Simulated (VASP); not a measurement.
Mo2C:

```
CELL_PARAMETERS angstrom
3.05605 0.00000 0.00000
-1.52802 2.64662 0.00000
0.00000 0.00000 4.63896
ATOMIC_POSITIONS crystal
Mo 0.66667 0.33333 0.75023
Mo 0.33333 0.66667 0.24977
C 0.00000 0.00000 0.50000
```

The cell comes from a database or a generator and needn't be the stable form of this composition.

| Property | Result |
| --- | --- |
| Program | VASP 6.6.1 |
| Task | single point |
| Functional | PBEsol |
| Potentials or basis | VASP PAW PBE potentials, release 64 (Mo_sv, C) |
| Cutoff | 520 eV |
| k mesh | 10 × 10 × 6 |
| Occupations | fermi-dirac, width 0.05 eV |
| Spin | no spin polarisation |

On this cell: pressure -5.3 GPa; largest force 0.099 eV/Å; band gap on the k mesh none (metal or under the smearing width).

The same run follows on a disturbed copy (atoms moved at random, drawn with an rms of 0.05 Å):

```
CELL_PARAMETERS angstrom
3.05605 0.00000 0.00000
-1.52802 2.64662 0.00000
0.00000 0.00000 4.63896
ATOMIC_POSITIONS crystal
Mo 0.66399 0.32570 0.75906
Mo 0.33366 0.67430 0.24606
C 0.01016 0.01320 0.50049
```

Problem. What changes?

Solution. The energy (extrapolated to zero smearing) moves by +14.6 meV/atom; pressure -7.3 GPa; largest force 1.052 eV/Å; band gap on the k mesh none (metal or under the smearing width).

Forces in eV/Å, atoms in the order of the input:
```
Mo   0.030  0.428 -0.960
Mo   0.173  0.019  0.838
C   -0.203 -0.447  0.122
```

Stress tensor (GPa, compression positive):
```
-7.93 -0.16 -0.41
-0.16 -8.60  1.11
-0.41  1.11 -5.47
```

Caveats: the PAW data sets were made with another functional, which shifts forces and pressure a little.

Cost: of two timed runs behind this (PBEsol single point; inputs of 3 atoms), the shorter took 45 s of wall time and the longer 2.6 min, on one MPI rank of Intel Xeon Platinum 8488C (Sapphire Rapids). Launch command: `mpirun -np 1 vasp_std > vasp.out`. The hosts were shared with other jobs.
